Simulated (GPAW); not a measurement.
# BaO (Fm-3m) in GPAW: G0W0 quasiparticle levels with RPBE

Aim: the G0W0 quasiparticle levels of BaO with RPBE.

All numbers are computed with GPAW 26.7.0; they aren't measurements. Logs are shortened: lines on timing, memory, paths and dates and some standing lists are left out, and cuts for length are marked. The log counts tension as positive stress, the text compression.

## (1) The structure

Symmetry: Fm-3m, No. 225, cubic system. Conventional cell: a = 5.500 Å, b = 5.500 Å, c = 5.500 Å, α = 90.00°, β = 90.00°, γ = 90.00°. Ba (site symmetry m-3m) has 6 O at 2.75 Å as nearest neighbours. O (site symmetry m-3m) has 6 Ba at 2.75 Å as nearest neighbours.

## (2) G0W0 quasiparticle levels, RPBE

File run.py:

```python
import json
import numpy as np
from ase import Atoms
from ase.dft.bandgap import bandgap
from ase.io import write
from gpaw import GPAW, PW
from gpaw.response.g0w0 import G0W0

atoms = Atoms(['Ba', 'O'],
              cell=[[0.0, 2.75, 2.75],
                    [2.75, 0.0, 2.75],
                    [2.75, 2.75, 0.0]],
              scaled_positions=[[0.0, 0.0, 0.0],
                                [0.5, 0.5, 0.5]],
              pbc=True)

calc = GPAW(mode=PW(550),
            xc='RPBE',
            kpts={'size': (3, 3, 3), 'gamma': True},
            occupations={'name': 'fermi-dirac', 'width': 0.001},
            nbands=16,
            convergence={'density': 1e-06},
            maxiter=150,
            txt='gpaw.txt')
atoms.calc = calc
energy = atoms.get_potential_energy()
calc.write('gs.gpw')
write('result.traj', atoms)
print(f'Energy: {energy:.6f} eV')
print('Fermi level:', round(calc.get_fermi_level(), 4), 'eV')
print(f'Gap: {bandgap(calc)[0]:.4f} eV, direct: {bandgap(calc, direct=True)[0]:.4f} eV')

calc.diagonalize_full_hamiltonian(nbands=98)
calc.write('full.gpw', mode='all')

ibz = calc.get_ibz_k_points()
gap, vbm, cbm = bandgap(calc, output=None)
gap, direct, _ = bandgap(calc, direct=True, output=None)
gamma = int(np.abs(ibz).sum(1).argmin())
kpts = sorted({gamma, vbm[1], cbm[1], direct[1]})
gw = G0W0(calc='full.gpw',
          filename='gw',
          ecut=100,
          ecut_extrapolation=True,
          relbands=(-2, 2),
          kpts=kpts,
          integrate_gamma='WS',
          ppa=True)
gw.calculate()
results = {mode: {key: np.asarray(r[key]).tolist() for key in ['f', 'eps', 'vxc', 'exx', 'sigma', 'Z', 'qp', 'sigma_eskn']}
           for mode, r in gw.all_results.items()}
json.dump({'kpts': ibz[kpts].tolist(), 'results': results}, open('gw.json', 'w'))
for mode, r in results.items():
    f, qp = np.array(r['f']), np.array(r['qp'])
    print(mode, 'quasiparticle energies (eV):')
    print(qp.round(3))
    print(mode, 'gap:', round(qp[f < 0.5].min() - qp[f > 0.5].max(), 4), 'eV')
```

Potentials or basis: the program's PAW data sets (release 1.2.1) made for this functional, pw.

Command:

```console
OMP_NUM_THREADS=1 python run.py
```

gpaw.txt:

```text
__  _  _
 | _ |_)|_||  |
 |__||  | ||/\| - 26.7.0

Input parameters:
  mode=PW(ecut=550.0),
  convergence={'density': 1e-06},
  kpts=MonkhorstPack(size=(3, 3, 3), gamma=True),
  maxiter=150,
  nbands=16,
  occupations=Occupations(name='fermi-dirac', width=0.001),
  xc=XC(name='RPBE')

Diagonalizing LCAO Hamiltonian
Converting LCAO to pw mode

                O

       Ba

Atoms  # Å, Bohr magnetons
|   | symbol |        x |        y |        z |    initial magnetic moments |
|---|--------|----------|----------|----------|-----------------------------|
| 0 |     Ba | 0.000000 | 0.000000 | 0.000000 | ( 0.0000,  0.0000,  0.0000) |
| 1 |      O | 2.750000 | 2.750000 | 2.750000 | ( 0.0000,  0.0000,  0.0000) |

Unit cell  # Å
| periodic |        x |        y |        z |  lengths |    angles |
|----------|----------|----------|----------|----------|-----------|
|      yes | 0.000000 | 2.750000 | 2.750000 | 3.889087 | 60.000000 |
|      yes | 2.750000 | 0.000000 | 2.750000 | 3.889087 | 60.000000 |
|      yes | 2.750000 | 2.750000 | 0.000000 | 3.889087 | 60.000000 |

Number of symmetries: 48
Symmetry operations  # r_c * U_cc + t_c -> r_c
|    | kind |            matrix            |
|----|------|------------------------------|
|  0 |  σ   |  1, 0, 0,  1, 0,-1,  1,-1, 0 |
|  1 |  C2  |  1, 0, 0,  1,-1, 0,  1, 0,-1 |
|  2 |  E   |  1, 0, 0,  0, 1, 0,  0, 0, 1 |
|  3 |  σ   |  1, 0, 0,  0, 0, 1,  0, 1, 0 |
|  4 |  C4  |  1, 0,-1,  1, 0, 0,  1,-1, 0 |
|  5 |  S6  |  1, 0,-1,  1,-1, 0,  1, 0, 0 |
|  6 |  σ   |  1, 0,-1,  0, 1,-1,  0, 0,-1 |
|  7 |  C3  |  1, 0,-1,  0, 0,-1,  0, 1,-1 |
|  8 |  S6  |  1,-1, 0,  1, 0, 0,  1, 0,-1 |
|  9 |  C4  |  1,-1, 0,  1, 0,-1,  1, 0, 0 |
| 10 |  C3  |  1,-1, 0,  0,-1, 1,  0,-1, 0 |
| 11 |  σ   |  1,-1, 0,  0,-1, 0,  0,-1, 1 |
| 12 |  σ   |  0, 1, 0,  1, 0, 0,  0, 0, 1 |
| 13 |  C4  |  0, 1, 0,  0, 1,-1, -1, 1, 0 |
| 14 |  C3  |  0, 1, 0,  0, 0, 1,  1, 0, 0 |
| 15 |  S6  |  0, 1, 0, -1, 1, 0,  0, 1,-1 |
| 16 |  C2  |  0, 1,-1,  1, 0,-1,  0, 0,-1 |
| 17 |  σ   |  0, 1,-1,  0, 1, 0, -1, 1, 0 |
| 18 |  S4  |  0, 1,-1,  0, 0,-1,  1, 0,-1 |
| 19 |  C4  |  0, 1,-1, -1, 1, 0,  0, 1, 0 |
| 20 |  C3  |  0, 0, 1,  1, 0, 0,  0, 1, 0 |
| 21 |  σ   |  0, 0, 1,  0, 1, 0,  1, 0, 0 |
| 22 |  S6  |  0, 0, 1,  0,-1, 1, -1, 0, 1 |
| 23 |  C4  |  0, 0, 1, -1, 0, 1,  0,-1, 1 |
| 24 |  S4  |  0, 0,-1,  1, 0,-1,  0, 1,-1 |
| 25 |  C3  |  0, 0,-1,  0, 1,-1,  1, 0,-1 |
| 26 |  C2  |  0, 0,-1,  0,-1, 0, -1, 0, 0 |
| 27 |  S6  |  0, 0,-1, -1, 0, 0,  0,-1, 0 |
| 28 |  S4  |  0,-1, 1,  1,-1, 0,  0,-1, 0 |
| 29 |  C4  |  0,-1, 1,  0, 0, 1, -1, 0, 1 |
| 30 |  C2  |  0,-1, 1,  0,-1, 0,  1,-1, 0 |
| 31 |  σ   |  0,-1, 1, -1, 0, 1,  0, 0, 1 |
| 32 |  C3  |  0,-1, 0,  1,-1, 0,  0,-1, 1 |
| 33 |  S6  |  0,-1, 0,  0, 0,-1, -1, 0, 0 |
| 34 |  S4  |  0,-1, 0,  0,-1, 1,  1,-1, 0 |
| 35 |  C2  |  0,-1, 0, -1, 0, 0,  0, 0,-1 |
| 36 |  C2  | -1, 1, 0,  0, 1, 0,  0, 1,-1 |
| 37 |  S6  | -1, 1, 0,  0, 1,-1,  0, 1, 0 |
| 38 |  S4  | -1, 1, 0, -1, 0, 1, -1, 0, 0 |
| 39 |  C3  | -1, 1, 0, -1, 0, 0, -1, 0, 1 |
| 40 |  S6  | -1, 0, 1,  0, 0, 1,  0,-1, 1 |
| 41 |  C2  | -1, 0, 1,  0,-1, 1,  0, 0, 1 |
| 42 |  C3  | -1, 0, 1, -1, 1, 0, -1, 0, 0 |
| 43 |  S4  | -1, 0, 1, -1, 0, 0, -1, 1, 0 |
| 44 |  C2  | -1, 0, 0,  0, 0,-1,  0,-1, 0 |
| 45 |  i   | -1, 0, 0,  0,-1, 0,  0, 0,-1 |
| 46 |  σ   | -1, 0, 0, -1, 1, 0, -1, 0, 1 |
| 47 |  C2  | -1, 0, 0, -1, 0, 1, -1, 1, 0 |

BZ-sampling:
  Number of BZ points: 27
  Number of IBZ points: 4

  Monkhorst-Pack size: [3, 3, 3]
  Monkhorst-Pack shift: [0, 0, 0]

K-points  # in reciprocal-cell coordinates
|   |                                coordinates |     weight |
|---|--------------------------------------------|------------|
| 0 | (  0.00000000,   0.00000000,   0.00000000) | 0.03703704 |
| 1 | (  0.33333333,   0.33333333,  -0.33333333) | 0.44444444 |
| 2 | (  0.33333333,   0.33333333,   0.00000000) | 0.22222222 |
| 3 | (  0.33333333,   0.33333333,   0.33333333) | 0.29629630 |

Plane wave coefficients: 1243
Cutoff: 550.0 eV

Spin-components: 1 (collinear spins)
Bands:           16
Projectors:      11
Spin-degeneracy: 2
Datatype:        complex128

Parallelization:
  kpt:    1
  domain: 1
  band:   1

Density:
  Valence electrons: 16.0
  Components: 1
  Grid points: [24 24 24]
  Charge: 0.0  # |e|

Potential:
  Grid points: [24 24 24]

species:
  Ba:
    name:    Barium
    Z:       56.0
    valence: 10
    core:    46
    charge:  0.0  # [|e|]
    compensation charges:
      type: gauss
      rc: 0.37  # [Å]
      lmax: 2
    cutoffs:
      filter: 2.06  # [Å]
      core: 2.33  # [Å]
    projectors
    | kind |    occ | energy [eV] | rcut [Å] |
    |------|--------|-------------|----------|
    |   5s |  2.000 |     -33.663 |    1.164 |
    |   6s |  2.000 |      -3.183 |    1.164 |
    |   5p |  6.000 |     -18.775 |    1.164 |
    |    p |        |       0.000 |    1.164 |
    |    d |        |       0.000 |    1.164 |
    |    d |        |      27.211 |    1.164 |

    Using partial waves for Ba as LCAO basis

  O:
    name:    Oxygen
    Z:       8.0
    valence: 6
    core:    2
    charge:  0.0  # [|e|]
    compensation charges:
      type: gauss
      rc: 0.21  # [Å]
      lmax: 2
    cutoffs:
      filter: 1.17  # [Å]
      core: 0.83  # [Å]
    projectors
    | kind |    occ | energy [eV] | rcut [Å] |
    |------|--------|-------------|----------|
    |   2s |  2.000 |     -24.041 |    0.688 |
    |   2p |  4.000 |      -8.984 |    0.598 |
    |    s |        |       3.170 |    0.688 |
    |    p |        |      18.228 |    0.598 |
    |    d |        |       0.000 |    0.619 |

    Using partial waves for O as LCAO basis

Reference energy: -223330.709469  # eV

eigensolver:
  PPCG
  Converge bands: occupied
  niter=2

density mixing:
  MSR1-Mixer
  Pratt-step length: 0.05
  Maximum mixing coefficient: 0.75
  Old densities: 10
  SVD Regularization: 0.005
  Good broyden scale: 1.0
  Trust region scale: 1.0
  Backstep threshold: 4.0
  History deletion threshold: 6.0
  Fourier metric: weight=20.0, sigma=0.015

occupation numbers:
  Fermi-Dirac:
    width: 0.0010  # eV

poisson solver:
  ecut: 4400.0  # eV

xc functional:
  name: RPBE with 2 nearest neighbor stencil

convergence criteria:
- Maximum integral of absolute [dens]ity change: 1e-06 electrons / valence electron
- Maximum [total energy] change in last 3 cyles: 0.0005 eV / valence electron
- Maximum integral of absolute [eigenst]ate change: 4e-08 eV^2 / valence electron
maximum number of iterations: 150

SCF iterations
|iter     | |      energy | eigst |  dens |
|---------|-|-------------|-------|-------|
|iter:   1| |  -12.889949 | +0.20 |       |
|iter:   2| |  -12.316358 | -2.11 | -0.89 |
|iter:   3| |  -11.080879 | -1.34 | -0.95 |
|iter:   4| |  -11.055357 | -2.42 | -1.38 |
|iter:   5| |  -11.070900 | -3.00 | -1.61 |
|iter:   6| |  -11.071342 | -4.27 | -2.35 |
|iter:   7| |  -11.071880c| -4.47 | -2.75 |
|iter:   8| |  -11.071906c| -6.15 | -3.40 |
|iter:   9| |  -11.071907c| -7.12 | -4.11 |
|iter:  10| |  -11.071907c| -8.24c| -4.67 |
|iter:  11| |  -11.071907c| -8.94c| -5.40 |
|iter:  12| |  -11.071907c| -9.70c| -6.26c|

Converged in 12 steps
Energy contributions relative to reference atoms: (reference = -223330.709469)

Energy contributions:
  Kinetic:          16.927557
  Coulomb:         -13.536491
  Zero:              0.045960
  External:          0.000000
  Xc:              -14.508933
  Entropy:          -0.000000
  Spinorbit:         0.000000
  ----------------------------
  Free energy:     -11.071907
  Extrapolated:    -11.071907

dipole moment: (-33.296808, -33.296808, -33.296808)  # |e|*Ang

Fermi level: 8.023
Eigenvalues  # (at kpt = [0.000, 0.000, 0.000])
| band index |      eig [eV] | occ [0-2] |
|------------|---------------|-----------|
|          0 |       -18.400 |     2.000 |
|          1 |        -7.578 |     2.000 |
|          2 |        -2.923 |     2.000 |
|          3 |        -2.923 |     2.000 |
|          4 |        -2.923 |     2.000 |
|          5 |         7.157 |     2.000 |
|          6 |         7.157 |     2.000 |
|          7 |         7.157 |     2.000 |
|          8 |        11.410 |     0.000 |
|          9 |        12.285 |     0.000 |
|         10 |        12.285 |     0.000 |
|         11 |        12.285 |     0.000 |
|         12 |        14.553 |     0.000 |
|         13 |        14.553 |     0.000 |
|         14 |        17.505 |     0.000 |
|         15 |        26.283 |     0.000 |

Gap: 2.720 eV
Transition (v -> c):
  (s=0, k=1, n=7, [0.33, 0.33, -0.33]) -> (s=0, k=2, n=8, [0.33, 0.33, 0.00])
Direct/indirect transitions are different
Direct gap: 2.789 eV
Transition at: (s=0, k=2, n=7, [0.33, 0.33, 0.00])
# Writing to gs.gpw (mode='')

Matrix size: 1243x1243
# Writing to full.gpw (mode='all')
```

Run time: 69 s. Hardware: 1 thread of Arm Neoverse V1, shared host; peak memory 0.33 GiB.

The run converged, but some of its settings lie outside the range that counts as converged, so its numbers aren't taken as properties of the crystal.

What came out:

```yaml
Free_energy: -11.0719 eV
Band_gap_on_the_k_mesh_mean-field_level: 2.72 eV, indirect (least direct gap 2.79 eV)
Quasiparticle_gap: 3.77 eV
Least_direct_quasiparticle_gap: 3.83 eV
```

Caveat: the k mesh is coarse (spacing up to 0.66 Å⁻¹), so the values aren't converged; the extrapolation in the response cutoff is poor; the quasiparticle gap is taken among the few k points that were corrected; the k mesh is too small for a converged quasiparticle gap; the long-wavelength limit can be off by a per cent or two; spin-orbit coupling is left out, which moves the levels of the heavy elements; an odd mesh through Γ misses points on the zone boundary, where band edges often lie.
